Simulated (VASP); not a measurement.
Runs of VASP 6.6.1 on MgPd. It takes space group Pm-3m (No. 221, cubic). The conventional cell has a = 3.160 Å, b = 3.160 Å, c = 3.160 Å, α = 90.00°, β = 90.00°, γ = 90.00°. Pd (site symmetry m-3m) is surrounded by 8 Mg at 2.74 Å. Around Mg (site symmetry m-3m) lie 8 Pd at 2.74 Å. 

```tsv
task	level	potentials or basis	spin	U	cell	k mesh	smearing	LDAUTYPE	hund's J	other keys	gap on the mesh (eV)	pressure (GPa)	moment (μB)
single point	LDA	VASP PAW LDA potentials, release 54 (Pd, Mg)	off	-	as given	8 × 8 × 8	gaussian 0.1 eV	-	-	-	none	(b)	-
electric field gradients	PBE+U	VASP PAW PBE potentials, release 64 (Pd, Mg)	off	Pd d U = 3.5 eV	as given	8 × 8 × 8	tetrahedron	-	-	-	none	(a)	-
density of states	r2SCAN	VASP PAW PBE potentials, release 64 (Pd, Mg)	non-collinear, random start	-	as given	6 × 6 × 6	methfessel-paxton 0.1 eV	-	-	-	none	-0.1	0.00
optical spectrum	MS2	VASP PAW PBE potentials, release 64 (Pd, Mg)	collinear, ferromagnetic start	-	as given	8 × 8 × 8	methfessel-paxton 0.2 eV	-	-	ALGO = Conjugate; ISYM = 1	none	-1.2	0.00
single point	revPBE+U	VASP PAW PBE potentials, release 64 (Pd, Mg_pv)	off	Pd d U = 3.5 eV, J = 0.5 eV	volume scaled by 0.88	8 × 8 × 8	fermi-dirac 0.02 eV	2	0.5	-	none	20.0	-
```

Alike in all rows: cutoff (eV) 520.

Question: Fill in the values left out.

Answer: (a) -0.2; (b) -5.7.

Caveats: the PAW data sets were made with another functional, which shifts forces and pressure a little (some runs); U without spin polarisation on a metal has little footing (some runs); the U is typed as a test and isn't derived for this compound (some runs); tetrahedron occupations give inexact forces and stress in metals (some runs); spectra need much finer meshes, so this one isn't converged (some runs); independent-particle spectra lack excitons (some runs); the intraband (Drude) part of a metal's response may be missing (some runs).

A k mesh can miss the band edges, and the runs leave out spin-orbit coupling on Pd.

A gap of «none» marks a metal or a gap under the smearing width.

The runs don't all hold the same shells in valence.

Time and hardware: 5 timed runs behind this (inputs of 2 atoms) took 7.8 s to 16 min of wall time each (median 15 s), on one MPI rank of AMD EPYC 7R43 (Zen 3). Of these: LDA single point, 7.8 s; revPBE+U single point, 15 s. The times give a sense of scale, and aren't a controlled comparison. The hosts were shared with other jobs, which can slow a run.
